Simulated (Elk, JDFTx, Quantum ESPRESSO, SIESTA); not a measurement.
**Bi: programs and potentials compared**

```
Bi
1.0
    -1.98143    1.98143    1.98143
     1.98143   -1.98143    1.98143
     1.98143    1.98143   -1.98143
Bi
1
Direct
  0.00000 0.00000 0.00000
```

This isn't the form of Bi at room conditions, which is rhombohedral.

Alike in all runs: task equation of state; functional LDA; k mesh 9 × 9 × 9; occupations fermi-dirac, width 0.05 eV; no spin polarisation; no spin-orbit coupling. LDA stands for any of its common fits.

```json
{"program and potentials": "Elk, all-electron APW+lo, large basis", "plane-wave cutoff (eV)": "-", "notes": "-", "equilibrium volume (Å³/atom)": "29.40", "bulk modulus (GPa)": "65.1"}
{"program and potentials": "Quantum ESPRESSO, PseudoDojo 0.4.1 SR LDA standard", "plane-wave cutoff (eV)": "952", "notes": "-", "equilibrium volume (Å³/atom)": "29.39", "bulk modulus (GPa)": "65.5"}
{"program and potentials": "SIESTA, files PseudoDojo sr-lda-0.4.1-standard, DZP (energy shift 0.003 Ry; two zetas on semicore shells)", "plane-wave cutoff (eV)": "-", "notes": "atomic basis", "equilibrium volume (Å³/atom)": "29.93", "bulk modulus (GPa)": "65.4"}
{"program and potentials": "JDFTx, PseudoDojo-SR-LDA-0.4.1-standard", "plane-wave cutoff (eV)": "952", "notes": "-", "equilibrium volume (Å³/atom)": "29.39", "bulk modulus (GPa)": "65.5"}
```

The equilibrium volume spans 29.39 (Quantum ESPRESSO, PseudoDojo 0.4.1 SR LDA standard) to 29.93 Å³/atom (SIESTA, files PseudoDojo sr-lda-0.4.1-standard, DZP (energy shift 0.003 Ry; two zetas on semicore shells)), with all-electron results at 29.40. The bulk modulus spans 65.1 (Elk, all-electron APW+lo, large basis) to 65.5 GPa (Quantum ESPRESSO, PseudoDojo 0.4.1 SR LDA standard), with all-electron results at 65.1. Rows in atomic bases carry the error of their basis and grid, which can be large. For a metal such a mesh isn't converged, which the comparison doesn't need.

Differences between rows come from potentials, basis sets and numerical settings, since the functional is the same but for its coding. Runs on potential files found faulty are left out.

Wall time: LDA equation of state in Quantum ESPRESSO, 37 s on one thread of Intel Xeon 6975P-C (Granite Rapids). The hosts were shared with other jobs. Quantum ESPRESSO was version 7.5.
